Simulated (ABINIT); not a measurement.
**Cr in ABINIT: the effect of functional**

Cr:

```
CELL_PARAMETERS angstrom
2.71400 0.00000 0.00000
-1.35700 2.35039 0.00000
0.00000 0.00000 4.41000
ATOMIC_POSITIONS crystal
Cr 0.66667 0.33333 0.75000
Cr 0.33333 0.66667 0.25000
```

This isn't the form of Cr at room conditions, which is bcc.

Alike in all runs:

| Property | Result |
| --- | --- |
| Program | ABINIT 10.8.3 (patched build) |
| Task | band structure |
| Potentials or basis | JTH PAW PBE v2.0 |
| Cutoff | 762 eV |
| k mesh | 9 × 9 × 5 |
| Occupations | fermi-dirac, width 0.05 eV |
| Spin | collinear spin, ferromagnetic start |
| Starting moments | [3.0, 3.0] μB |

```csv
functional,pressure (GPa),moment (μB)
LDA,-38.1,0.75
PBEsol,?,?
RPBE,-20.6,2.00
BLYP,-20.0,1.17
```

Task: What does the run with functional PBEsol give?

Result: Pressure -32.1 GPa; moment 1.51 μB.

Caveats: the PAW data sets were made with another functional, which shifts forces and pressure a little; the pressure on the cell as given is tens of GPa (some runs).

Runs at the PBE level aren't shown here.

Wall-clock times with 2 atoms in the input: RPBE band structure, 3.7 min; LDA band structure, 3.8 min; PBEsol band structure, 4 min; BLYP band structure, 4.2 min. They ran on one thread of Arm Neoverse V2. Launch command: `abinit run.abi > log 2>&1`. Each time covers all that its run computed. The hosts were shared, so the times are rough.
